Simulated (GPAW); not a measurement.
The system is SnSb.

```
Sb Sn
1.0
     0.00000    3.06500    3.06500
     3.06500    0.00000    3.06500
     3.06500    3.06500    0.00000
Sb Sn
1 1
Cartesian
  3.0650 3.0650 3.0650
  0.0000 0.0000 0.0000
```

Measurements of this composition are mostly on another form, of space group No. 166.

| Quantity | Value |
| --- | --- |
| Program | GPAW 26.7.0 |
| Task | single point |
| Functional | PBE |
| Potentials or basis | GPAW PAW data sets (gpaw-data 1.2.1) |
| Cutoff | 600 eV |
| Basis | pw |
| k mesh | 8 × 8 × 8 |
| Occupations | fermi-dirac, width 0.05 eV |
| Spin | no spin polarisation |

On this cell: pressure 1.3 GPa; largest force zero by symmetry; band gap on the k mesh none (metal or under the smearing width).

The same run follows on a disturbed copy (atoms moved at random, drawn with an rms of 0.05 Å):

```
CELL_PARAMETERS angstrom
0.00000 3.06500 3.06500
3.06500 0.00000 3.06500
3.06500 3.06500 0.00000
ATOMIC_POSITIONS crystal
Sb 0.49984 0.50288 0.50096
Sn 0.99172 0.00698 0.00747
```

**Question.** What changes?

**Answer.** The energy (extrapolated to zero smearing) moves by +0.6 meV/atom; pressure 1.3 GPa; largest force 0.069 eV/Å; band gap on the k mesh none (metal or under the smearing width).

Forces in eV/Å, atoms in the order of the input:
```
Sb   0.064 -0.010 -0.024
Sn  -0.064  0.010  0.024
```

Stress tensor (GPa, compression positive):
```
1.36 0.00 0.00
0.00 1.27 0.00
0.00 0.00 1.28
```

Timing: of two timed runs behind this (PBE single point; inputs of 2 atoms), the shorter took 21 s of wall time and the longer 2.6 min, on one thread of Arm Neoverse V2. The hosts were shared, so the times are rough.
